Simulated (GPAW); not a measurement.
GaN:

```
CELL_PARAMETERS angstrom
3.18000 0.00000 0.00000
-1.59000 2.75396 0.00000
0.00000 0.00000 5.16600
ATOMIC_POSITIONS crystal
Ga 0.66667 0.33333 0.50000
Ga 0.33333 0.66667 0.00000
N 0.66667 0.33333 0.87500
N 0.33333 0.66667 0.37500
```

- Program: GPAW 26.7.0
- Task: relaxation of cell and atoms
- Functional: revPBE
- Dispersion: D3
- Potentials or basis: the program's PAW data sets (release 1.2.1) made for this functional
- Cutoff: 800 eV
- Basis: pw
- k mesh: 7 × 7 × 4
- Occupations: fermi-dirac, width 0.05 eV
- Spin: no spin polarisation

At the start: pressure 11.9 GPa; volume 11.31 Å³/atom.

Q: How do energy, volume and symmetry change on relaxing?

A: Over 10 steps the energy falls by 25.3 meV/atom and the volume is 11.94 Å³/atom (+5.6 %); space group P6_3mc (No. 186, to 0.05 Å).

Step by step:
```csv
step,energy change (eV),largest force (eV/Å),pressure (GPa),volume (Å³)
1,0.0000,0.1354,11.94,45.24
2,-0.0306,0.0536,9.75,45.65
3,-0.0985,0.1118,1.09,47.52
4,-0.1008,0.0756,0.17,47.75
5,-0.1015,0.0295,-0.11,47.82
6,-0.1015,0.0052,-0.08,47.81
7,-0.1014,0.0027,-0.03,47.79
8,-0.1014,0.0082,0.04,47.78
9,-0.1014,0.0092,0.08,47.77
10,-0.1014,0.0048,0.05,47.77
```

Final structure:
```
Ga N
1.0
     3.23187    0.00000    0.00000
    -1.61593    2.79888    0.00000
     0.00000    0.00000    5.28142
Ga N
2 2
Direct
  0.66667 0.33333 0.49976
  0.33333 0.66667 0.99976
  0.66667 0.33333 0.87520
  0.33333 0.66667 0.37519
```

Caveat: the data sets keep Ga 3d, Li 1s and Be 1s frozen, and some such compounds lay over 1.5 % in volume off other programs; the real-space grid changes only in steps as the cell moves.

The revPBE+D3 cell relaxation behind this (4 atoms in its input) took 2.6 min of wall time on one thread of Arm Neoverse V2. The host was shared with other jobs, which can slow a run.
